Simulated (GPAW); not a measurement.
**As: relaxation of cell and atoms with PBEsol**

The system is As.

```xyz
2
Lattice="1.8808 1.0859 3.5141 -1.8808 1.0859 3.5141 0.0000 -2.1718 3.5141" Properties=species:S:1:pos:R:3 pbc="T T T"
As    0.0000    0.0000    2.3825
As    0.0000    0.0000    8.1597
```

* Program: GPAW 26.7.0
* Task: relaxation of cell and atoms
* Functional: PBEsol
* Potentials or basis: PAW data sets generated in the run's folder for this functional
* Cutoff: 600 eV
* Basis: pw
* k mesh: 7 × 7 × 7
* Occupations: fermi-dirac, width 0.05 eV
* Spin: no spin polarisation
* Target pressure: 20 GPa
* Maxiter: 150
* Optimizer: BFGS
* Fmax: 0.02 eV/Å
* Max steps: 60
* Target pressure: 20 GPa
* Convergence: density=1e-05 forces=0.0001

```json
{
  "Relaxed volume": "16.60 Å³/atom",
  "Relaxed cell": "a = 3.597 Å, b = 3.597 Å, c = 3.597 Å, α = 60.37°, β = 60.37°, γ = 60.37°",
  "Space group after relaxing (to 0.05 Å)": "R-3m (No. 166)",
  "Energy change on relaxing (the enthalpy is what falls)": "+222.7 meV/atom",
  "Ionic steps": "15",
  "Pressure after relaxing": "20.2 GPa",
  "Largest force after relaxing": "0.003 eV/Å",
  "Band gap on the k mesh": "none (metal or under the smearing width)"
}
```

Forces on the atoms (eV/Å):
```
As   0.000  0.000  0.003
As   0.000  0.000 -0.003
```

The path:
```csv
step,energy change (eV),largest force (eV/Å),pressure (GPa),volume (Å³)
1,0.0000,0.3870,0.41,43.06
2,0.0334,0.7013,5.19,40.70
3,0.4657,1.5372,23.74,34.55
4,0.4302,1.1717,22.70,34.39
5,0.4285,0.2138,21.63,33.69
6,0.3991,0.0506,19.96,33.88
7,0.4111,0.0573,19.67,33.74
8,0.5010,0.0042,22.29,32.81
9,0.4664,0.0676,20.98,33.06
10,0.4136,0.0255,18.68,33.48
11,0.4392,0.0437,19.79,33.27
12,0.4423,0.0431,19.93,33.24
13,0.4544,0.0175,20.46,33.13
14,0.4534,0.0015,20.51,33.14
15,0.4455,0.0031,20.15,33.20
```

Final structure:
```
As
1.0
     1.80889    1.04436    2.92892
    -1.80889    1.04436    2.92892
     0.00000   -2.08872    2.92892
As
2
Direct
  0.25195 0.25195 0.25195
  0.74805 0.74805 0.74805
```

Levels at points of the mesh, in eV from the Fermi level:
| k point | band 3 | band 4 | band 5 | band 6 | band 7 | band 8 |
| --- | --- | --- | --- | --- | --- | --- |
| (0.00, 0.00, 0.00) | -2.16 | -2.16 | -2.00 | 4.82 | 4.92 | 4.92 |

It took 2.8 min on 1 thread of Arm Neoverse V2 (shared host), peak memory 0.25 GiB.

Caveat: the real-space grid changes only in steps as the cell moves; the volume moved by over 15 % at a fixed basis, so the end points are rough.
